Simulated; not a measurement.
# Al: varying the input

Aim: change settings of a sound input for Al at random, sound and unsound, see how each run ends, and step back from each failure until it runs.

This is Al in the bcc structure; at room conditions it is fcc.

Computed with an electronic-structure code (DFT PBE, scalar-relativistic, plane waves, PAW for the reference; the trials change it, as their inputs show, unless a step's input says otherwise).

25 further runs of the same task are left out: 2 for a known fault of the program, 8 that didn't finish, 15 set aside as unsound or not needed.

## 1. Starting point

It takes space group Im-3m (No. 229, cubic). Conventional cell: a = 3.182 Å, b = 3.182 Å, c = 3.182 Å, α = 90.00°, β = 90.00°, γ = 90.00°. Al (site symmetry m-3m) has 8 Al at 2.76 Å as nearest neighbours.

Structure file:

```cif
data_structure
_symmetry_space_group_name_H-M 'P 1'
_symmetry_Int_Tables_number 1
_cell_length_a 2.7561
_cell_length_b 2.7561
_cell_length_c 2.7561
_cell_angle_alpha 109.471
_cell_angle_beta 109.471
_cell_angle_gamma 109.471
_cell_volume 16.12
loop_
_atom_site_label
_atom_site_type_symbol
_atom_site_fract_x
_atom_site_fract_y
_atom_site_fract_z
_atom_site_occupancy
Al1 Al 0.00000 0.00000 0.00000 1
```

Source of the structure: the Materials Project (structure only). It is taken as it stands there.

## 2. The reference input

The input, input.yaml:

```yaml
crystal:
  lattice:
    - [-1.59121869, 1.59121869, 1.59121869]
    - [1.59121869, -1.59121869, 1.59121869]
    - [1.59121869, 1.59121869, -1.59121869]
  atoms:
    - { symbol: Al, position: [0.0, 0.0, 0.0] }
basis:
  ecutwfc: 420
kpoints:
  mp_grid: { grid: [10, 10, 10] }
hamiltonian:
  xc: pbe
scf:
  occupations: { method: gaussian, width: 0.1 }
output:
  forces: true
  stress: true
  eigenvalues: true
```

It was run beforehand and gave: -537.4113 eV/atom at zero smearing, pressure 4.32 GPa, largest force 0.000 eV/Å, no gap on the mesh, in 6 SCF cycles and 0.81 s.

Settings here are deliberately varied, not converged. Energies are extrapolated to zero smearing. Many trials also carry a cap on SCF cycles, which stays when other changes are undone.

## 3. Trial 1

The input, input.yaml:

```yaml
crystal:
  lattice:
    - [-1.7800787529, 1.7800787529, 1.7800787529]
    - [1.7800787529, -1.7800787529, 1.7800787529]
    - [1.7800787529, 1.7800787529, -1.7800787529]
  atoms:
    - { symbol: Al, position: [0.0, 0.0, 0.0] }
basis:
  ecutwfc: 420
kpoints:
  mp_grid: { kspacing: 1.1 }
  band_path: { path: [VBM, CBM], npoints: 5 }
hamiltonian:
  xc: pbe
scf:
  occupations: { method: gaussian, width: 0.0084 }
  mixing: { algorithm: broyden, beta: 0.85 }
  max_iter: 79
output:
  forces: true
  stress: true
  eigenvalues: true
magnetization:
  spin_polarized: true
  initial_magnetization: 3.0
  spin_locking: { lock_magnetization: hard }
```

Started as:

```bash
$ dft run input.yaml --threads 1 --pin off --max-ram 1331MiB --backend cpu --events-out ev --progress --plain --runs-dir out
```

Output (excerpt; [...] marks lines left out):

```text
Warning: This run holds its total moment fixed (magnetization.spin_locking.lock_magnetization: hard) and mixes its density by anderson or broyden (scf.mixing.algorithm, typed or taken by auto). Slabs with a fixed moment have converged under broyden above another state at the same moment, [...]
Warning: output.stress: scf.convergence.dr2_threshold = 1e-7 eV (the SCF's general default) is looser than the 1e-10 eV advised for a printed stress (1e-10 eV for each atom of the cell: 1). What an SCF threshold leaves in a stress goes as its square root, and in the free energy as the [...]
Warning: RAYON_NUM_THREADS=1 ignored (pool sized by the plan → 1); use --threads N
[...]
Pseudopotentials: kind: paw
Pseudopotential: Al, paw, valence charge 3, recommended cutoff 420 eV (normal), Al.paw
Functional definition: PBE
[...]
Crystal: 1 atoms, lattice volume = 22.562 Å³
Basis set: ecut = 420 eV, 429 PW (Γ), exchange–correlation on 48×48×48 points (8 copies of the dense FFT grid, shifted against one another)
Bands: 7, of which v1, the nominal top of the filled ones, is band 2 counted from 1 (1 counted from 0)
Symmetry: 48 space group operations
Space group: Im-3m (ITA 229), of the structure as read, at distance tolerance 2.8e-5 Å
Magnetic group: BNS 229.140 (UNI 1642), of the structure as read, at distance tolerance 2.8e-5 Å
k-points: 4 of 27
[...]
Starting moments: Σ|m| = 3 μB on 1 of 1 site
[...]
SCF iter   1: F=—  HF=-530.221482 eV  |F-HF|=—  |Δ(HF+E_count)|=         —  Δρ=1.44e-2 (↑1.44e-2 ↓3.45e-3)  dr2=6.64e-2  dr2_m=1.17e-2  M=3.000 μB ∫|m|=3.000 μB  β_m=0.85  ethr=2.21e-3  ⟨swp⟩=1.0  Hψ=593  notcnv=0
[...]
SCF iter   5: F=-530.214639 eV  HF=-530.214639 eV  |F-HF|=1.12e-9  |Δ(HF+E_count)|=  6.32e-10  Δρ=9.92e-7 (↑9.92e-7 ↓1.32e-7)  dr2=2.76e-10  dr2_m=5.01e-11  M=3.000 μB ∫|m|=3.000 μB  ethr=4.49e-10  ⟨swp⟩=1.2  Hψ=148  notcnv=0
[...]
spin ↓ holds no electrons, and the run's convergence does not pin that spin's levels, which the band table publishes (output.eigenvalues, Limitations); what a second solve found of them stands under bands.shift_under_output_density in the report
this state was not tested for a lower state beside it, because the mixer in use, unlike msr1, does not test its closes by its own steps (another_mixer; see scf.mixing.algorithm and scf.lower_state_search)
NSCF: frozen V_eff on 16 k-points
NSCF: frozen V_eff on 16 k-points
NSCF: frozen V_eff on 15 k-points
NSCF: frozen V_eff on 3 k-points
NSCF: frozen V_eff on 2 k-points
NSCF: frozen V_eff on 2 k-points
NSCF: frozen V_eff on 2 k-points
NSCF: frozen V_eff on 2 k-points
NSCF: frozen V_eff on 2 k-points
NSCF: frozen V_eff on 2 k-points
WARN: the band path's VBM lies 16.574 eV over its CBM: any gap on the run's own k-points comes from their sampling
NSCF: frozen V_eff on 6 k-points
SCF converged after 5 iterations
Magnetization: 3.0000 μB (3.0000 up, 0.0000 down)
Absolute magnetization: 3.0000 μB (∫|ρ↑−ρ↓|, with the PAW one-centre terms)
Spin contamination: 0.0000 ħ² per cell (⟨S²⟩ above its minimum at these occupations)
Per-site moments (μB) at R_I (Å): [(1.770616792397509, 1.271814572117366)]
Free energy (F): -530.214639 eV
[...]
E sigma→0 (E₀):  -530.214360 eV
Entropy (-TS):   -0.000559 eV (-0.559 meV/atom)
Fermi energy:    3.737096 (↑ 9.510604, ↓ -2.414411) eV
[...]
--- Forces (eV/Å), atoms counted from 1 ---
  atom   1  Al     0.00000000    -0.00000000     0.00000000
[...]
--- Stress (GPa, compression-positive) ---
       23.146075       0.000000      -0.000000
       -0.000000      23.146075       0.000000
       -0.000000       0.000000      23.146075
  P = ⅓ Tr σ = 23.1461 GPa (231.461 kbar)
--- Band table (eV; the first three rows and the last of 8) ---
  k-point 0 ↑: bands = ["-5.3325", "14.5377", "14.5377", "14.5377", "15.2445", "15.2445", "15.2445"]
[...]
```

Run time: 5.4 s. Hardware: 1 thread of an Arm CPU, shared host; peak memory 0.22 GiB.

The run converges in 5 SCF iterations on 4 irreducible k-points: energy 7.20 eV per atom above the reference, pressure 23.15 GPa, no gap on the mesh, cell moment 3.00 μB. It warns that the state wasn't tested for a lower one.

## 4. Trial 2

Edit input.yaml of step 2 so:

```diff
@@ -14,3 +14,5 @@
 scf:
-  occupations: { method: gaussian, width: 0.1 }
+  occupations: { method: cold, width: 0.19 }
+  max_iter: 80
+  convergence: { dr2_threshold: "1e-11 eV" }
 output:
```

Started as:

```bash
$ dft run input.yaml --threads 1 --pin off --max-ram 1331MiB --backend cpu --events-out ev --progress --plain --runs-dir out
```

Output (excerpt; [...] marks lines left out):

```text
[...]
SCF converged after 5 iterations
Stability not checked: this state was not tested for a lower state beside it, because cold or Methfessel-Paxton smearing, or corrected tetrahedra, fill the levels in a way that the test cannot read (fill_not_monotonic; see scf.lower_state_search)
Free energy (F): -537.411184 eV
[...]
E sigma→0 (E₀):  -537.411966 eV
Entropy (-TS):   0.002345 eV (2.345 meV/atom)
Fermi energy:    8.139384 eV
[...]
--- Forces (eV/Å), atoms counted from 1 ---
  atom   1  Al    -0.00000000     0.00000000     0.00000000
[...]
--- Stress (GPa, compression-positive) ---
        4.418863       0.000000       0.000000
       -0.000000       4.418863       0.000000
        0.000000       0.000000       4.418863
  P = ⅓ Tr σ = 4.4189 GPa (44.189 kbar)
--- Band table (eV; the first three rows and the last of 47) ---
  k-point 0: bands = ["-3.0959", "21.4882", "21.4882", "21.4882", "23.2515", "23.2515"]
[...]
```

Run time: 1.8 s. Hardware: 1 thread of an Arm CPU, shared host; peak memory 0.23 GiB.

The run converges in 5 SCF iterations on 47 irreducible k-points: energy 0.67 meV per atom below the reference, pressure 4.42 GPa, no gap on the mesh.

## 5. Trial 3

Edit input.yaml of step 2 so:

```diff
@@ -8,3 +8,3 @@
 basis:
-  ecutwfc: 420
+  ecutwfc: "12 Ha"
 kpoints:
@@ -15,2 +15,4 @@
   occupations: { method: gaussian, width: 0.1 }
+  mixing: { preconditioner: kerker_dos, q_tf: 0.79 }
+  max_iter: 99
 output:
```

Started as:

```bash
$ dft run input.yaml --threads 1 --pin off --max-ram 1331MiB --backend cpu --events-out ev --progress --plain --runs-dir out
```

Output (excerpt; [...] marks lines left out):

```text
Warning: basis.ecutwfc = 326.536634951856 eV is below the records' recommended 420 eV, and the density's cutoff is lower with it unless basis.ecutrho_ratio is high enough to keep the records' density cutoff: compare with a run at a higher cutoff
Warning: RAYON_NUM_THREADS=1 ignored (pool sized by the plan → 1); use --threads N
[...]
Pseudopotentials: kind: paw
Pseudopotential: Al, paw, valence charge 3, recommended cutoff 420 eV (normal), Al.paw
Functional definition: PBE
[...]
Crystal: 1 atoms, lattice volume = 16.116 Å³
Basis set: ecut = 326.536634951856 eV, 201 PW (Γ), exchange–correlation on 36×36×36 points (8 copies of the dense FFT grid, shifted against one another)
Bands: 6, of which v1, the nominal top of the filled ones, is band 2 counted from 1 (1 counted from 0)
Symmetry: 48 space group operations
Space group: Im-3m (ITA 229), of the structure as read, at distance tolerance 2.5e-5 Å
k-points: 47 of 1000
[...]
SCF iter   1: F=—  HF=-537.399604 eV  |F-HF|=—  |Δ(HF+E_count)|=         —  Δρ=7.21e-4  dr2=1.15e-5  ethr=1.77e-3  ⟨swp⟩=4.6  Hψ=2446  notcnv=0
[...]
SCF iter   6: F=-537.399615 eV  HF=-537.399615 eV  |F-HF|=7.84e-12  |Δ(HF+E_count)|=  7.79e-11  Δρ=3.01e-7  dr2=1.63e-11  ethr=6.17e-12  ⟨swp⟩=2.1  Hψ=964  notcnv=0
[...]
SCF converged after 6 iterations
Free energy (F): -537.399615 eV
[...]
E sigma→0 (E₀):  -537.398685 eV
Entropy (-TS):   -0.001860 eV (-1.860 meV/atom)
Fermi energy:    8.162279 eV
[...]
--- Forces (eV/Å), atoms counted from 1 ---
  atom   1  Al     0.00000000    -0.00000000     0.00000000
[...]
--- Stress (GPa, compression-positive) ---
        4.447469       0.000000      -0.000000
        0.000000       4.447469      -0.000000
        0.000000       0.000000       4.447469
  P = ⅓ Tr σ = 4.4475 GPa (44.475 kbar)
--- Band table (eV; the first three rows and the last of 47) ---
  k-point 0: bands = ["-3.0965", "21.4928", "21.4928", "21.4928", "23.2900", "23.2900"]
[...]
```

Wall time 1.8 s (1 thread of an Arm CPU, shared host); peak memory 0.22 GiB.

The run converges in 6 SCF iterations on 47 irreducible k-points: energy 12.6 meV per atom above the reference, pressure 4.45 GPa, no gap on the mesh. It warns that the cutoff lies under the recommended one.

## 6. Trial 4

The input, input.yaml:

```yaml
crystal:
  lattice:
    - [-1.4578247457, 1.4578247457, 1.4578247457]
    - [1.4578247457, -1.4578247457, 1.4578247457]
    - [1.4578247457, 1.4578247457, -1.4578247457]
  atoms:
    - { symbol: Al, position: [0.0, 0.0, 0.0] }
basis:
  ecutwfc: 300
kpoints:
  mp_grid: { grid: [10, 10, 10] }
hamiltonian:
  xc: pbe
scf:
  occupations: { method: gaussian, width: 0.1 }
  lower_state_search: standard
output:
  forces: true
  stress: true
  eigenvalues: true
```

Started as:

```bash
$ dft run input.yaml --threads 1 --pin off --max-ram 1331MiB --backend cpu --events-out ev --progress --plain --runs-dir out
```

Output (excerpt; [...] marks lines left out):

```text
Warning: basis.ecutwfc = 300 eV is below the records' recommended 420 eV, and the density's cutoff is lower with it unless basis.ecutrho_ratio is high enough to keep the records' density cutoff: compare with a run at a higher cutoff
Warning: RAYON_NUM_THREADS=1 ignored (pool sized by the plan → 1); use --threads N
[...]
Pseudopotentials: kind: paw
Pseudopotential: Al, paw, valence charge 3, recommended cutoff 420 eV (normal), Al.paw
Functional definition: PBE
[...]
Crystal: 1 atoms, lattice volume = 12.393 Å³
Basis set: ecut = 300 eV, 141 PW (Γ), exchange–correlation on 30×30×30 points (8 copies of the dense FFT grid, shifted against one another)
Bands: 6, of which v1, the nominal top of the filled ones, is band 2 counted from 1 (1 counted from 0)
Symmetry: 48 space group operations
Space group: Im-3m (ITA 229), of the structure as read, at distance tolerance 2.3e-5 Å
k-points: 47 of 1000
[...]
SCF iter   1: F=—  HF=-536.915032 eV  |F-HF|=—  |Δ(HF+E_count)|=         —  Δρ=1.84e-3  dr2=7.94e-5  ethr=1.77e-3  ⟨swp⟩=4.9  Hψ=2429  notcnv=0
[...]
SCF iter   6: F=-536.915460 eV  HF=-536.915460 eV  |F-HF|=2.27e-13  |Δ(HF+E_count)|=  1.14e-13  Δρ=3.95e-9  dr2=7.89e-16  ethr=1.00e-12  ⟨swp⟩=3.0  Hψ=1062  notcnv=0
[...]
SCF converged after 6 iterations
Free energy (F): -536.915460 eV
[...]
E sigma→0 (E₀):  -536.914408 eV
Entropy (-TS):   -0.002105 eV (-2.105 meV/atom)
Fermi energy:    11.304351 eV
[...]
--- Forces (eV/Å), atoms counted from 1 ---
  atom   1  Al     0.00000000    -0.00000000     0.00000000
[...]
--- Stress (GPa, compression-positive) ---
       41.603112       0.000000       0.000000
        0.000000      41.603112       0.000000
       -0.000000      -0.000000      41.603112
  P = ⅓ Tr σ = 41.6031 GPa (416.031 kbar)
--- Band table (eV; the first three rows and the last of 47) ---
  k-point 0: bands = ["-1.9700", "26.2912", "26.2912", "26.2912", "29.8601", "29.8601"]
[...]
```

Wall time 2.4 s (1 thread of an Arm CPU, shared host); peak memory 0.22 GiB.

The run converges in 6 SCF iterations on 47 irreducible k-points: energy 497 meV per atom above the reference, pressure 41.60 GPa, no gap on the mesh. It warns that the cutoff lies under the recommended one.

## 7. Trial 5

Edit input.yaml of step 2 so:

```diff
@@ -8,5 +8,5 @@
 basis:
-  ecutwfc: 420
+  ecutwfc: "20 Ha"
 kpoints:
-  mp_grid: { grid: [10, 10, 10] }
+  mp_grid: { kspacing: 0.58 }
 hamiltonian:
@@ -15,2 +15,4 @@
   occupations: { method: gaussian, width: 0.1 }
+  convergence: { dr2_threshold: -1.0e-06 }
+  max_iter: 55
 output:
```

Started as:

```bash
$ dft run input.yaml --threads 1 --pin off --max-ram 1331MiB --backend cpu --events-out ev --progress --plain --runs-dir out
```

Output:

```text
Error: invalid value for `scf.convergence.dr2_threshold`: must be finite and > 0; got -0.000001 eV
```

Wall time 0.07 s (1 thread, shared host); peak memory 0.05 GiB.

The program refuses the input.

## 8. Trial 5, with the SCF limits set back

Edit input.yaml of step 7 so:

```diff
@@ -15,3 +15,2 @@
   occupations: { method: gaussian, width: 0.1 }
-  convergence: { dr2_threshold: -1.0e-06 }
   max_iter: 55
```

Started as:

```bash
$ dft run input.yaml --threads 1 --pin off --max-ram 1331MiB --backend cpu --events-out ev --progress --plain --runs-dir out
```

Output (excerpt; [...] marks lines left out):

```text
Warning: RAYON_NUM_THREADS=1 ignored (pool sized by the plan → 1); use --threads N
[...]
Pseudopotentials: kind: paw
Pseudopotential: Al, paw, valence charge 3, recommended cutoff 420 eV (normal), Al.paw
Functional definition: PBE
[...]
Crystal: 1 atoms, lattice volume = 16.116 Å³
Basis set: ecut = 544.22772491976 eV, 459 PW (Γ), exchange–correlation on 48×48×48 points (8 copies of the dense FFT grid, shifted against one another)
Bands: 6, of which v1, the nominal top of the filled ones, is band 2 counted from 1 (1 counted from 0)
Symmetry: 48 space group operations
Space group: Im-3m (ITA 229), of the structure as read, at distance tolerance 2.5e-5 Å
k-points: 10 of 125
[...]
SCF iter   1: F=—  HF=-537.401436 eV  |F-HF|=—  |Δ(HF+E_count)|=         —  Δρ=1.13e-3  dr2=1.88e-4  ethr=1.77e-3  ⟨swp⟩=4.4  Hψ=518  notcnv=0
[...]
SCF iter   6: F=-537.401413 eV  HF=-537.401413 eV  |F-HF|=1.14e-13  |Δ(HF+E_count)|=  5.68e-13  Δρ=1.40e-8  dr2=2.41e-14  ethr=1.00e-12  ⟨swp⟩=2.5  Hψ=216  notcnv=0
[...]
SCF converged after 6 iterations
Free energy (F): -537.401413 eV
[...]
E sigma→0 (E₀):  -537.396064 eV
Entropy (-TS):   -0.010699 eV (-10.699 meV/atom)
Fermi energy:    8.163276 eV
[...]
--- Forces (eV/Å), atoms counted from 1 ---
  atom   1  Al     0.00000000    -0.00000000     0.00000000
[...]
--- Stress (GPa, compression-positive) ---
        5.694896      -0.000000       0.000000
       -0.000000       5.694896       0.000000
        0.000000       0.000000       5.694896
  P = ⅓ Tr σ = 5.6949 GPa (56.949 kbar)
--- Band table (eV; the first three rows and the last of 10) ---
  k-point 0: bands = ["-3.0949", "21.4895", "21.4895", "21.4895", "23.2573", "23.2573"]
[...]
```

Wall time 1.3 s (1 thread of an Arm CPU, shared host); peak memory 0.23 GiB.

The run converges in 6 SCF iterations on 10 irreducible k-points: energy 15.2 meV per atom above the reference, pressure 5.69 GPa, no gap on the mesh.

## 9. Trial 6

Edit input.yaml of step 2 so:

```diff
@@ -8,3 +8,3 @@
 basis:
-  ecutwfc: 420
+  ecutwfc: 300
 kpoints:
@@ -12,5 +12,9 @@
 hamiltonian:
-  xc: pbe
+  xc: r2scan
 scf:
   occupations: { method: gaussian, width: 0.1 }
+  mixing: { ndim: 20 }
+  initial_density: { chi_scale: 0, normalization: atom }
+  eigensolver: { kind: davidson, full_accuracy: true }
+  max_iter: 56
 output:
```

Started as:

```bash
$ dft run input.yaml --threads 1 --pin off --max-ram 1331MiB --backend cpu --events-out ev --progress --plain --runs-dir out
```

Output (excerpt; [...] marks lines left out):

```text
Warning: basis.ecutwfc = 300 eV is below the records' recommended 500 eV, and the density's cutoff is lower with it unless basis.ecutrho_ratio is high enough to keep the records' density cutoff: compare with a run at a higher cutoff
Warning: RAYON_NUM_THREADS=1 ignored (pool sized by the plan → 1); use --threads N
[...]
Pseudopotentials: kind: paw
Pseudopotential: Al, paw, valence charge 3, recommended cutoff 500 eV (meta_gga), Al.paw
Functional definition: r2SCAN
[...]
Crystal: 1 atoms, lattice volume = 16.116 Å³
Basis set: ecut = 300 eV, 201 PW (Γ), exchange–correlation on 64×64×64 points (64 copies of the dense FFT grid, shifted against one another)
Bands: 6, of which v1, the nominal top of the filled ones, is band 2 counted from 1 (1 counted from 0)
Symmetry: 48 space group operations
Space group: Im-3m (ITA 229), of the structure as read, at distance tolerance 2.5e-5 Å
k-points: 47 of 1000
[...]
SCF iter   1: F=—  HF=-540.259910 eV  |F-HF|=—  |Δ(HF+E_count)|=         —  Δρ=2.40e-2  dr2=1.05e-1  dr2_τ=4.14e-3  ethr=1.00e-12  ⟨swp⟩=17.9  Hψ=4055  notcnv=30  reapply=48
[...]
SCF iter   5: F=-540.275376 eV  HF=-540.275376 eV  |F-HF|=4.77e-9  |Δ(HF+E_count)|=   3.64e-6  Δρ=1.02e-5  dr2=1.89e-8  dr2_τ=2.48e-10  ethr=1.00e-12  ⟨swp⟩=5.9  Hψ=624  notcnv=0
[...]
SCF converged after 5 iterations
Free energy (F): -540.275376 eV
[...]
E sigma→0 (E₀):  -540.274630 eV
Entropy (-TS):   -0.001492 eV (-1.492 meV/atom)
Fermi energy:    8.188325 eV
[...]
--- Forces (eV/Å), atoms counted from 1 ---
  atom   1  Al     0.00000000     0.00000000     0.00000000
[...]
--- Stress (GPa, compression-positive) ---
        1.920274      -0.000000      -0.000000
        0.000000       1.920274       0.000000
        0.000000      -0.000000       1.920274
  P = ⅓ Tr σ = 1.9203 GPa (19.203 kbar)
--- Band table (eV; the first three rows and the last of 47) ---
  k-point 0: bands = ["-3.7972", "22.3703", "22.3703", "22.3703", "24.5971", "24.5971"]
[...]
```

Run time: 3.9 s. Hardware: 1 thread of an Arm CPU, shared host; peak memory 0.22 GiB.

The run converges in 5 SCF iterations on 47 irreducible k-points: pressure 1.92 GPa, no gap on the mesh. It warns that the cutoff lies under the recommended one.

## 10. Results

| trial | keys drawn | first outcome | set back | last run, energy against the reference (per atom) | its CPU time |
| --- | --- | --- | --- | --- | --- |
| 1 | the structure, the k-points, the mixing, the occupations, the spin settings, the task | converged | none | 7.20 eV | 1.9 s |
| 2 | the SCF limits, the occupations | converged | none | -0.67 meV | 0.77 s |
| 3 | the wavefunction cutoff, the mixing | converged | none | 12.6 meV | 0.75 s |
| 4 | the structure, the wavefunction cutoff, the search for lower states | converged | none | 497 meV | 0.63 s |
| 5 | the wavefunction cutoff, the SCF limits, the k-points | refused | the SCF limits | 15.2 meV | 0.57 s |
| 6 | the wavefunction cutoff, the mixing, the solver, the functional | converged | none | n/a | 1.6 s |

Of the 6 drawn inputs in this table 5 converged at once. Energies (at zero smearing) are compared only where functional, U, dispersion, potentials, charge, fields and number of atoms are the reference's. The inputs are trials, many of them unsound on purpose. Their numbers show the effect of the settings and aren't properties of the material.
